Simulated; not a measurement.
**LaMg2Ni: Ca on a Mg site**

Level of theory: PBE, no spin polarisation, scalar-relativistic; plane waves to 420 eV (PAW set soft_2), k-mesh 3×3×3.

The relaxed host crystal (no gap at this level of theory):

```
CELL_PARAMETERS angstrom
2.10826 -5.11191 0.00000
2.10826 5.11191 0.00000
0.00000 0.00000 8.34598
ATOMIC_POSITIONS crystal
La 0.56016 0.43984 0.75000
La 0.43984 0.56016 0.25000
Mg 0.84546 0.15454 0.55537
Mg 0.15454 0.84546 0.05537
Mg 0.15454 0.84546 0.44463
Mg 0.84546 0.15454 0.94463
Ni 0.27445 0.72555 0.75000
Ni 0.72555 0.27445 0.25000
```

Supercell of 24 atoms, rows of the matrix [[-1,-2,0],[2,1,0],[0,0,1]] times the cell vectors; Ca on a Mg site at (0.845, 0.155, 0.555) in fractions of the cell above. Atoms are relaxed at the host's cell, from a start shaken by 0.05 Å near the defect.

Q: How does the lattice relax around the defect?

A: Distances from the Ca atom (Å), by shell of the perfect crystal:

```
shell      perfect crystal    relaxed, charge 0
 2 Ni                 2.76                 2.86
 1 Ni                 2.83                 2.91
 2 Mg                 3.02                 3.12
 2 Mg  3.27 (3.25 to 3.29)  3.29 (3.24 to 3.35)
```

```
charge  gap of the cell on the mesh (eV)
     0                              0.00
```

Formation energy of the neutral defect: 0.75 eV, taking atoms from and to the elements' standard states (no corrections for gases), so it belongs to those chemical potentials alone.

Relaxed cell at charge 0:

```
LaMg2Ni Ca_Mg charge 0
1.0
    -6.3248   -5.1119    0.0000
     6.3248   -5.1119    0.0000
     0.0000    0.0000    8.3460
La Ca Mg Ni
6 1 11 6
Direct
  0.5550 0.5555 0.7514
  0.8947 0.2371 0.7558
  0.2365 0.8951 0.7558
  0.4447 0.4452 0.2507
  0.7716 0.1109 0.2404
  0.1104 0.7721 0.2404
  0.8486 0.8492 0.5586
  0.1776 0.5167 0.5531
  0.5162 0.1781 0.5531
  0.1563 0.1568 0.0556
  0.4896 0.8219 0.0560
  0.8214 0.4901 0.0560
  0.1621 0.1625 0.4429
  0.4793 0.8226 0.4408
  0.8221 0.4799 0.4408
  0.8440 0.8445 0.9469
  0.1832 0.5111 0.9465
  0.5106 0.1837 0.9464
  0.2776 0.2781 0.7480
  0.5969 0.9443 0.7562
  0.9440 0.5976 0.7562
  0.7223 0.7228 0.2459
  0.0599 0.3931 0.2464
  0.3927 0.0605 0.2463
```

Caveats: a metal with Cr, Mn, Fe, Co or Ni was run without spin, and may be magnetic; small supercell, so energies and levels can be off by tenths of an eV; one random start near the defect, so other minima are possible.

Wall times, where recorded: PBE single point (24 atoms), 6.8 s; PBE cell relaxation (8 atoms), 29 s; PBE relaxation (24 atoms), 2.5 min. They ran on 8 threads of Arm Neoverse V2. Launch command: `dft run input.yaml --threads 8 --pin off --max-ram 14336MiB --backend cpu --events-out ev --progress --plain --runs-dir out`. The times give a sense of scale, and aren't a controlled comparison. The machines were shared with other jobs. The program was a development build.
